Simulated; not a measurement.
## What a change of settings does to a run on MgSe

The cell is COD entry 9008673, as deposited and not checked against the literature; nothing was relaxed. It is an old determination, and later ones may differ.

First run: DFT, PBE, all-electron PAW with datasets made for the crystal, scalar-relativistic.

Command: `dft run input.yaml --threads 1 --pin off --max-ram 2048MiB --backend cpu --events-out ev --progress --plain --runs-dir out` The run took 5 s on 1 thread of Arm Neoverse V1, with other jobs on the host.

```yaml
crystal:
  lattice:
    - [0.0, 2.7255, 2.7255]
    - [2.7255, 0.0, 2.7255]
    - [2.7255, 2.7255, 0.0]
  atoms:
    - { symbol: Mg, position: [0.0, 0.0, 0.0] }
    - { symbol: Se, position: [0.5, 0.5, 0.5] }
kpoints:
  mp_grid: { grid: [8, 8, 8] }
  band_path:
    path:
      - [0.0, 0.0, 0.0]
      - [0.5, 0.0, 0.5]
      - [0.625, 0.25, 0.625]
      - [0.375, 0.375, 0.75]
      - [0.0, 0.0, 0.0]
      - [0.5, 0.5, 0.5]
      - [0.5, 0.25, 0.75]
      - [0.5, 0.0, 0.5]
    npoints: 8
scf:
  occupations: { method: fermi_dirac, width: 0.02 }
hamiltonian:
  xc: pbe
  pseudopotentials: { kind: all_electron, datasets: crystal }
output:
  forces: true
  stress: true
  eigenvalues: true
  efg: { contact_densities: true }
```

Result: converged; pressure 2.02 GPa; gap on the k mesh 1.82 eV; 7 SCF iterations.

The input is then changed:

```diff
@@ -21,7 +21,7 @@
     npoints: 8
 scf:
-  occupations: { method: fermi_dirac, width: 0.02 }
+  occupations: { method: fermi_dirac, width: 0.3 }
 hamiltonian:
-  xc: pbe
+  xc: revpbe
   pseudopotentials: { kind: all_electron, datasets: crystal }
 output:
@@ -30,3 +30,4 @@
   eigenvalues: true
   efg: { contact_densities: true }
+accuracy: medium
```

(1) What does the second run give?

Results:

(1) It converged; pressure 3.53 GPa; gap on the k mesh 1.94 eV; 6 SCF iterations.
